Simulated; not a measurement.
A (110) slab of LiAg (Pm-3m (No. 221)), 5 planes, outer planes LiAg (top) and LiAg (bottom), with 10 atoms (Li5Ag5) in a surface cell of A = 14.295 Å², as cut from the bulk:

```yaml
crystal:
  lattice:
    - [3.17937, 0.00000, 0.00000]
    - [0.00000, 4.49630, 0.00000]
    - [0.00000, 0.00000, 23.99261]
  atoms:
    - { symbol: Li, position: [0.00000, 0.50000, 0.31260] }
    - { symbol: Ag, position: [0.50000, 0.00000, 0.31260] }
    - { symbol: Li, position: [0.00000, 0.00000, 0.40630] }
    - { symbol: Ag, position: [0.50000, 0.50000, 0.40630] }
    - { symbol: Li, position: [0.00000, 0.50000, 0.50000] }
    - { symbol: Ag, position: [0.50000, 0.00000, 0.50000] }
    - { symbol: Li, position: [0.00000, 0.00000, 0.59370] }
    - { symbol: Ag, position: [0.50000, 0.50000, 0.59370] }
    - { symbol: Li, position: [0.00000, 0.50000, 0.68740] }
    - { symbol: Ag, position: [0.50000, 0.00000, 0.68740] }
```

Level of theory: DFT PBE, scalar-relativistic, plane waves, PAW. Settings: cutoff 420 eV, Γ-centred mesh 11×8×1 on the computed 10-atom cell, Gaussian smearing of 0.10 eV; no spin polarisation.

Against the same 10 atoms in the bulk, the slab as cut lies 1.183 eV higher and the relaxed slab 1.130 eV higher.

(1) Work out the surface energy before and after relaxation.

(2) What is the ideal work of this cut, per area?

Answers

(1) The slab has two faces, so γ = (E_slab − N·E_bulk)/(2A), the mean of both. As cut: 1.183/(2 × 14.295) = 0.0414 eV/Å², and 1 eV/Å² = 16.02 J/m², so γ = 0.66 J/m². Relaxed: 1.130/(2 × 14.295) = 0.0395 eV/Å² = 0.63 J/m². Relaxation recovers 4 % of the cost of cutting.

(2) Griffith's ideal work is 2γ: 1.33 J/m² if the new faces stay rigid, 1.27 J/m² if they relax. One thickness was run, 5 planes, so γ can still shift with it.

Wall times, where recorded: PBE cell relaxation (2 atoms), 2.8 s on 2 threads of Intel Xeon 6975P-C (Granite Rapids); PBE single point (2 runs, 2 to 10 atoms), 7.1 to 74 s each on one thread (processor not recorded); PBE relaxation (10 atoms), 4.8 min on one thread (processor not recorded). The times give a sense of scale, and aren't a controlled comparison. Some hosts were shared, so the times are rough. The program was a development build.
